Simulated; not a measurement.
**Two runs on NbIr**

The cell is the one relaxed in the Materials Project (mp-1359), not relaxed further here; entries there can be hypothetical.

First run: DFT, PBEsol, all-electron LAPW, scalar-relativistic.

Command: `dft run input.yaml --threads 1 --pin off --max-ram 2048MiB --backend cpu --events-out ev --progress --plain --runs-dir out` The run took 2.6 min on 1 thread of Arm Neoverse V1, on a shared host.

```yaml
crystal:
  lattice:
    - [2.878226032, 0.0, 0.0]
    - [0.0, 2.878226032, 0.0]
    - [0.0, 0.0, 3.87415123]
  atoms:
    - { symbol: Nb, position: [0.5, 0.5, 0.5] }
    - { symbol: Ir, position: [0.0, 0.0, 0.0] }
kpoints:
  mp_grid: { grid: [14, 14, 11] }
  band_path:
    path:
      - [0.0, 0.0, 0.0]
      - [0.0, 0.5, 0.0]
      - [0.5, 0.5, 0.0]
      - [0.0, 0.0, 0.0]
      - [0.0, 0.0, 0.5]
      - [0.0, 0.5, 0.5]
      - [0.5, 0.5, 0.5]
      - [0.0, 0.0, 0.5]
      - [0.0, 0.5, 0.0]
    npoints: 14
scf:
  occupations: { method: fermi_dirac, width: 0.05 }
hamiltonian:
  xc: pbesol
  pseudopotentials: { kind: all_electron, lapw: { basis_error: 0.00025 } }
output:
  forces: true
  stress: true
  eigenvalues: true
  populations: true
  dos: { projected: true, de: 0.2, e_range: [-14, 8] }
```

Result: converged; pressure -8.03 GPa; no gap on the k mesh; 12 SCF iterations.

No spin–orbit coupling, which matters for the heavy atoms here.

The input is then changed:

```diff
@@ -24,5 +24,5 @@
   occupations: { method: fermi_dirac, width: 0.05 }
 hamiltonian:
-  xc: pbesol
+  xc: lda
   pseudopotentials: { kind: all_electron, lapw: { basis_error: 0.00025 } }
 output:
@@ -31,4 +31,4 @@
   eigenvalues: true
   populations: true
-  dos: { projected: true, de: 0.2, e_range: [-14, 8] }
+accuracy: low
```

Predict the outcome of the changed run.

It converged; pressure -12.67 GPa; no gap on the k mesh; 12 SCF iterations.
